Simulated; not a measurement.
# SnSeS (P3m1): a series of runs

Runs on SnSeS. Level: PBE. Tasks: single point, equation of state.

All numbers are computed with an electronic-structure code; they aren't measurements. Logs are shortened: lines on timing, memory, paths and dates and some standing lists are left out, and cuts for length are marked.

**1. Starting point**

It takes space group P3m1 (No. 156, trigonal). Conventional cell: a = 3.760 Å, b = 3.760 Å, c = 6.364 Å, α = 90.00°, β = 90.00°, γ = 120.00°. Around Sn (site symmetry 3m) lie 3 S at 2.61 Å and 3 Se at 2.69 Å. Around Se (site symmetry 3m) lie 3 Sn at 2.69 Å. Around S (site symmetry 3m) lie 3 Sn at 2.61 Å.

The cell comes from a database or a generator and needn't be the stable form of this composition.

**2. Single point, PBE, 24.42 Å³/atom (volume scaled by 0.94)**

The input, input.yaml:

```yaml
crystal:
  lattice:
    - [3.6834423407, 0.0, 0.0]
    - [-1.8417211703, 3.1899546404, 0.0]
    - [0.0, 0.0, 6.2341104953]
  atoms:
    - { symbol: Sn, position: [0.3333333333, 0.6666666667, 0.00764606] }
    - { symbol: Se, position: [0.0, 0.0, 0.7577104] }
    - { symbol: S, position: [0.6666666667, 0.3333333333, 0.23464454] }
hamiltonian:
  xc: pbe
  pseudopotentials: { kind: paw }
kpoints:
  mp_grid: { grid: [8, 8, 4] }
scf:
  occupations: { method: fermi_dirac, width: 0.05 }
output:
  forces: true
  stress: true
  eigenvalues: true
  write_density: true
  write_potential: true
  elf: true
  volumetric_format: npy
```

Potentials or basis: built-in PAW.

The run is started by

```console
$ dft run input.yaml --threads 2 --pin off --max-ram 5632MiB --backend cpu --events-out ev --progress --plain --runs-dir out
```

Output:

```text
Warning: RAYON_NUM_THREADS=2 ignored (pool sized by the plan → 2); use --threads N
Engine: dft, x86_64-unknown-linux-gnu
Pseudopotentials: kind: paw
Pseudopotential: Sn, paw, valence charge 14, recommended cutoff 420 eV (normal), Sn.paw
Pseudopotential: Se, paw, valence charge 16, recommended cutoff 420 eV (normal), Se.paw
Pseudopotential: S, paw, valence charge 6, recommended cutoff 420 eV (normal), S.paw
Functional definition: PBE
  parameter kappa = 0.804
  parameter beta = 0.06672455060314922
  exchange = pbe_x(kappa = kappa, mu = beta*pi^2/3)
  correlation = pbe_c(beta = beta)
Crystal: 3 atoms, lattice volume = 73.251 Å³
Basis set: ecut = 420 eV, 1425 PW (Γ), exchange–correlation on 50×50×90 points (8 copies of the dense FFT grid, shifted against one another)
Bands: 22, of which v1, the nominal top of the filled ones, is band 18 counted from 1 (17 counted from 0)
Symmetry: 6 space group operations
Space group: P3m1 (ITA 156), of the structure as read, at distance tolerance 4.2e-5 Å
k-points: 35 of 256 (time reversal used)
Non-local potential: Sn, projectors of the file, l = 0: 2, l = 1: 2, l = 2: 2, l = 3: 2
Non-local potential: Se, projectors of the file, l = 0: 2, l = 1: 2, l = 2: 3, l = 3: 1
Non-local potential: S, projectors of the file, l = 0: 2, l = 1: 2, l = 2: 2
PAW form: soft (Blöchl's): semilocal exchange-correlation on the pseudo side does not see the compensation charge
PAW one-centre angular grid: Sn, 590 points (default); XC on 64 Gauss nodes
PAW one-centre angular grid: Se, 590 points (default); XC on 64 Gauss nodes
PAW one-centre angular grid: S, 110 points (default); XC on 64 Gauss nodes
Initial density: superposition of atomic densities (neutral atoms: chi_scale 0, normalization atom), corrected by the library's trained network
Initial wavefunctions: pseudopotential atomic-orbital guess
Functional: x = pbe(κ = 0.804, μ = 0.2195149727645171), c = pbe(β = 0.06672455060314922)
SCF iter   1: F=—  HF=-12396.253602 eV  |F-HF|=—  |Δ(HF+E_count)|=         —  Δρ=1.46e-3  dr2=2.46e-3  ethr=1.77e-3  ⟨swp⟩=6.2  Hψ=3829  notcnv=0
preconditioner: auto → Resta (q_TF=auto, 2.424 Å⁻¹)  ε∞=2.9  [insulator: Δε(μ)=1.135 eV  Ē_g=16.058 eV  σ=0.050 eV  W_gap=1.00  n_scr=22 (ndim 8)  ℏωp=22.1 eV  f_vac=0.081  D(μ)=0.00/eV (n_scr^D=0)  ε∞_Penn≈2.9]
SCF iter   2: F=—  HF=-12396.252191 eV  |F-HF|=—  |Δ(HF+E_count)|=   1.41e-3  Δρ=6.87e-4  dr2=2.36e-4  ethr=6.84e-6  ⟨swp⟩=2.7  Hψ=1612  notcnv=0
SCF iter   3: F=—  HF=-12396.252287 eV  |F-HF|=—  |Δ(HF+E_count)|=   9.64e-5  Δρ=3.42e-4  dr2=4.82e-5  ethr=6.55e-7  ⟨swp⟩=2.0  Hψ=1400  notcnv=0
SCF iter   4: F=—  HF=-12396.252310 eV  |F-HF|=—  |Δ(HF+E_count)|=   2.30e-5  Δρ=8.61e-5  dr2=3.55e-6  ethr=1.34e-7  ⟨swp⟩=2.0  Hψ=991  notcnv=0
SCF iter   5: F=—  HF=-12396.252314 eV  |F-HF|=—  |Δ(HF+E_count)|=   3.64e-6  Δρ=1.75e-5  dr2=3.36e-7  ethr=9.87e-9  ⟨swp⟩=2.2  Hψ=1109  notcnv=0
SCF iter   6: F=-12396.252314 eV  HF=-12396.252314 eV  |F-HF|=6.82e-8  |Δ(HF+E_count)|=   2.99e-7  Δρ=7.22e-6  dr2=5.18e-8  ethr=2.78e-10  ⟨swp⟩=10.1  Hψ=5871  notcnv=0
SCF 1 converged in 6 iterations: F = -12396.252314 eV  dr2 = 5.18e-8
SCF converged after 6 iterations
Free energy (F): -12396.252314 eV
Harris-Foulkes:  -12396.252314 eV  (|F-HF|=6.82e-8)
Internal energy: -12396.252313 eV  (E = F + TS)
E sigma→0 (E₀):  -12396.252313 eV
Entropy (-TS):   -0.000002 eV (-0.001 meV/atom)
Fermi energy:    7.841792 eV
--- Per-component energies (eV) ---
  E_band       = -498.665092
  E_kinetic    = 415.641964
  E_local      = -4315.035879  (includes V_loc(G=0)·N_el)
  E_nonlocal   = -597.728078
  E_hartree    = 2215.053558
  E_xc         = -583.373348
  E_vxc        = -281.542508  (∫ρ·V_xc dr)
  E_paw        = -6653.734758  (= ΣΔE_a)
  E_vpaw       = -150.107360  (= ΣTr[D̂ρ^β])
  E_aug_tail   = -0.000574  (compensation charges beyond the density's cutoff)
  E_ewald      = -2877.075198
  E_smearing   = -0.000002  (= −TS)
  E_closure    = 0.000000  (closes the sum)
  Σ components = -12396.252314   (vs F -12396.252314, Δ=0.00e0)
--- Forces (eV/Å), atoms counted from 1 ---
  atom   1  Sn     0.00000000    -0.00000000     0.09094821
  atom   2  Se    -0.00000000    -0.00000000    -0.93251442
  atom   3  S      0.00000000     0.00000000     0.84160791
  max |Σ_I F_I| component: 4.17e-5 eV/Å
--- Stress (GPa, compression-positive) ---
        7.042181      -0.000000      -0.000000
       -0.000000       7.042181      -0.000000
       -0.000000       0.000000       6.853622
  P = ⅓ Tr σ = 6.9793 GPa (69.793 kbar)
--- Band table (eV; the first three rows and the last of 35) ---
  k-point 0: bands = ["-39.3097", "-39.3097", "-39.2866", "-39.2866", "-39.2767", "-13.9189", "-13.9189", "-13.8710", "-13.8478", "-13.8478", "-6.8765", "-4.9487", "1.4517", "6.2559", "6.2559", "6.9291", "7.2184", "7.2184", "8.9406", "10.6570", "12.3034", "12.3034"]
  k-point 1: bands = ["-39.3097", "-39.3097", "-39.2866", "-39.2866", "-39.2767", "-13.9190", "-13.9190", "-13.8710", "-13.8478", "-13.8478", "-6.8280", "-5.0601", "1.7974", "6.0603", "6.2478", "6.2478", "7.2436", "7.2436", "9.5433", "10.7001", "12.2160", "12.2160"]
  k-point 2: bands = ["-39.3097", "-39.3097", "-39.2866", "-39.2866", "-39.2767", "-13.9189", "-13.9189", "-13.8709", "-13.8478", "-13.8478", "-6.7743", "-5.1739", "2.2306", "5.3012", "6.2401", "6.2401", "7.2688", "7.2688", "9.9353", "10.7511", "12.1320", "12.1320"]
  k-point 34: bands = ["-39.3093", "-39.3090", "-39.2869", "-39.2868", "-39.2762", "-13.9640", "-13.9255", "-13.8592", "-13.8357", "-13.8212", "-4.5941", "-4.3403", "-0.1415", "2.7892", "3.1722", "3.9085", "6.5278", "6.7731", "9.8493", "12.4503", "12.4658", "13.9641"]
```

It took 3.8 s on 2 threads of Intel Xeon Platinum 8375C at 2.90GHz (Ice Lake), shared host; peak memory 0.47 GiB.

Results:

```yaml
Free_energy: -12396.2523 eV
Pressure: 7.0 GPa
Largest_force: 0.933 eV/Å
Band_gap_on_the_k_mesh: 1.11 eV, indirect (least direct gap 1.57 eV)
```

Caveat: spin-orbit coupling is left out, which moves the levels of the heavy elements; this functional lacks dispersion, which binds the layers, so the pressure and a relaxed spacing across them are unreliable.

**3. Single point, PBE, 24.94 Å³/atom (volume scaled by 0.96)**

Edit input.yaml of step 2 so:

```diff
@@ -2,5 +2,5 @@
   lattice:
-    - [3.6834423407, 0.0, 0.0]
-    - [-1.8417211703, 3.1899546404, 0.0]
-    - [0.0, 0.0, 6.2341104953]
+    - [3.7093829301, 0.0, 0.0]
+    - [-1.8546914651, 3.2124198498, 0.0]
+    - [0.0, 0.0, 6.2780141284]
   atoms:
```

Potentials or basis: built-in PAW.

The run is started by

```console
$ dft run input.yaml --threads 2 --pin off --max-ram 5632MiB --backend cpu --events-out ev --progress --plain --runs-dir out
```

Run time: 3.7 s. Hardware: 2 threads of Intel Xeon Platinum 8375C at 2.90GHz (Ice Lake), shared host; peak memory 0.46 GiB.

Results (log left out):

| Property | Result |
| --- | --- |
| Free energy | -12396.3110 eV |
| Pressure | 5.1 GPa |
| Largest force | 0.689 eV/Å |
| Band gap on the k mesh | 1.07 eV, indirect (least direct gap 1.53 eV) |

Caveat: spin-orbit coupling is left out, which moves the levels of the heavy elements; this functional lacks dispersion, which binds the layers, so the pressure and a relaxed spacing across them are unreliable.

**4. Single point, PBE, 25.46 Å³/atom (volume scaled by 0.98)**

Edit input.yaml of step 3 so:

```diff
@@ -2,5 +2,5 @@
   lattice:
-    - [3.7093829301, 0.0, 0.0]
-    - [-1.8546914651, 3.2124198498, 0.0]
-    - [0.0, 0.0, 6.2780141284]
+    - [3.7349656898, 0.0, 0.0]
+    - [-1.8674828449, 3.2345751696, 0.0]
+    - [0.0, 0.0, 6.3213121458]
   atoms:
@@ -20,5 +20 @@
   eigenvalues: true
-  write_density: true
-  write_potential: true
-  elf: true
-  volumetric_format: npy
```

The run is started by

```console
$ dft run input.yaml --threads 2 --pin off --max-ram 5632MiB --backend cpu --events-out ev --progress --plain --runs-dir out
```

Wall time 2.7 s (2 threads of Intel Xeon Platinum 8375C at 2.90GHz (Ice Lake), shared host); peak memory 0.46 GiB.

The run converged. Its results:

- Free energy: -12396.3526 eV
- Pressure: 3.5 GPa
- Largest force: 0.466 eV/Å
- Band gap on the k mesh: 1.03 eV, indirect (least direct gap 1.49 eV)

Caveat: spin-orbit coupling is left out, which moves the levels of the heavy elements; this functional lacks dispersion, which binds the layers, so the pressure and a relaxed spacing across them are unreliable.

**5. Single point, PBE, 25.98 Å³/atom**

Edit input.yaml of step 4 so:

```diff
@@ -2,5 +2,5 @@
   lattice:
-    - [3.7349656898, 0.0, 0.0]
-    - [-1.8674828449, 3.2345751696, 0.0]
-    - [0.0, 0.0, 6.3213121458]
+    - [3.76020271, 0.0, 0.0]
+    - [-1.880101355, 3.2564310702, 0.0]
+    - [0.0, 0.0, 6.36402501]
   atoms:
@@ -20 +20,5 @@
   eigenvalues: true
+  write_density: true
+  write_potential: true
+  elf: true
+  volumetric_format: npy
```

The run is started by

```console
$ dft run input.yaml --threads 2 --pin off --max-ram 5632MiB --backend cpu --events-out ev --progress --plain --runs-dir out
```

It took 3.5 s on 2 threads of Intel Xeon Platinum 8375C at 2.90GHz (Ice Lake), shared host; peak memory 0.44 GiB.

It converged, with:

```
Free energy            : -12396.3789 eV
Pressure               : 2.0 GPa
Largest force          : 0.260 eV/Å
Band gap on the k mesh : 1.00 eV, indirect (least direct gap 1.40 eV)
```

Caveat: spin-orbit coupling is left out, which moves the levels of the heavy elements; this functional lacks dispersion, which binds the layers, so the pressure and a relaxed spacing across them are unreliable.

**6. Single point, PBE, 26.50 Å³/atom (volume scaled by 1.02)**

Edit input.yaml of step 5 so:

```diff
@@ -2,5 +2,5 @@
   lattice:
-    - [3.76020271, 0.0, 0.0]
-    - [-1.880101355, 3.2564310702, 0.0]
-    - [0.0, 0.0, 6.36402501]
+    - [3.7851054404, 0.0, 0.0]
+    - [-1.8925527202, 3.2779974674, 0.0]
+    - [0.0, 0.0, 6.4061720993]
   atoms:
@@ -20,5 +20 @@
   eigenvalues: true
-  write_density: true
-  write_potential: true
-  elf: true
-  volumetric_format: npy
```

Potentials or basis: built-in PAW.

The run is started by

```console
$ dft run input.yaml --threads 2 --pin off --max-ram 5632MiB --backend cpu --events-out ev --progress --plain --runs-dir out
```

Run time: 3.1 s. Hardware: 2 threads of Intel Xeon Platinum 8375C at 2.90GHz (Ice Lake), shared host; peak memory 0.46 GiB.

Results (log left out):

| Property | Result |
| --- | --- |
| Free energy | -12396.3915 eV |
| Pressure | 0.6 GPa |
| Largest force | 0.072 eV/Å |
| Band gap on the k mesh | 0.96 eV, indirect (least direct gap 1.31 eV) |

Caveat: spin-orbit coupling is left out, which moves the levels of the heavy elements; this functional lacks dispersion, which binds the layers, so the pressure and a relaxed spacing across them are unreliable.

**7. Single point, PBE, 27.01 Å³/atom (volume scaled by 1.04)**

Edit input.yaml of step 6 so:

```diff
@@ -2,5 +2,5 @@
   lattice:
-    - [3.7851054404, 0.0, 0.0]
-    - [-1.8925527202, 3.2779974674, 0.0]
-    - [0.0, 0.0, 6.4061720993]
+    - [3.8096847359, 0.0, 0.0]
+    - [-1.904842368, 3.2992837617, 0.0]
+    - [0.0, 0.0, 6.447771785]
   atoms:
```

The run is started by

```console
$ dft run input.yaml --threads 2 --pin off --max-ram 5632MiB --backend cpu --events-out ev --progress --plain --runs-dir out
```

It took 2.9 s on 2 threads of Intel Xeon Platinum 8375C at 2.90GHz (Ice Lake), shared host; peak memory 0.47 GiB.

Results (log left out):

- Free energy: -12396.3919 eV
- Pressure: -0.5 GPa
- Largest force: 0.101 eV/Å
- Band gap on the k mesh: 0.92 eV, indirect (least direct gap 1.23 eV)

Caveat: spin-orbit coupling is left out, which moves the levels of the heavy elements; this functional lacks dispersion, which binds the layers, so the pressure and a relaxed spacing across them are unreliable.

**8. Single point, PBE, 27.53 Å³/atom (volume scaled by 1.06)**

Edit input.yaml of step 7 so:

```diff
@@ -2,5 +2,5 @@
   lattice:
-    - [3.8096847359, 0.0, 0.0]
-    - [-1.904842368, 3.2992837617, 0.0]
-    - [0.0, 0.0, 6.447771785]
+    - [3.833950898, 0.0, 0.0]
+    - [-1.916975449, 3.3202988745, 0.0]
+    - [0.0, 0.0, 6.4888415024]
   atoms:
```

The run is started by

```console
$ dft run input.yaml --threads 2 --pin off --max-ram 5632MiB --backend cpu --events-out ev --progress --plain --runs-dir out
```

It took 2.8 s on 2 threads of Intel Xeon Platinum 8375C at 2.90GHz (Ice Lake), shared host; peak memory 0.47 GiB.

It converged, with:

| Property | Result |
| --- | --- |
| Free energy | -12396.3814 eV |
| Pressure | -1.6 GPa |
| Largest force | 0.260 eV/Å |
| Band gap on the k mesh | 0.89 eV, indirect (least direct gap 1.15 eV) |

Caveat: spin-orbit coupling is left out, which moves the levels of the heavy elements; this functional lacks dispersion, which binds the layers, so the pressure and a relaxed spacing across them are unreliable.

**9. Equation of state, PBE**

Potentials or basis: built-in PAW.

This step only gathers the single runs of the series.

Results:

* Equilibrium volume: 26.77 Å³/atom
* Bulk modulus at fixed shape and positions: 61 GPa
* Pressure derivative of the bulk modulus: 4.7

Energy against volume, from the lowest point:
```csv
volume (Å³/atom),energy (meV/atom)
24.417,46.53
24.936,26.98
25.456,13.12
25.975,4.35
26.495,0.14
27.015,0.00
27.534,3.50
```

Caveat: the cell was scaled at fixed shape and fractional positions, which overstates the stiffness of a crystal with free parameters, most of all of layers and chains; this functional lacks dispersion, which binds the layers, so the pressure and a relaxed spacing across them are unreliable.
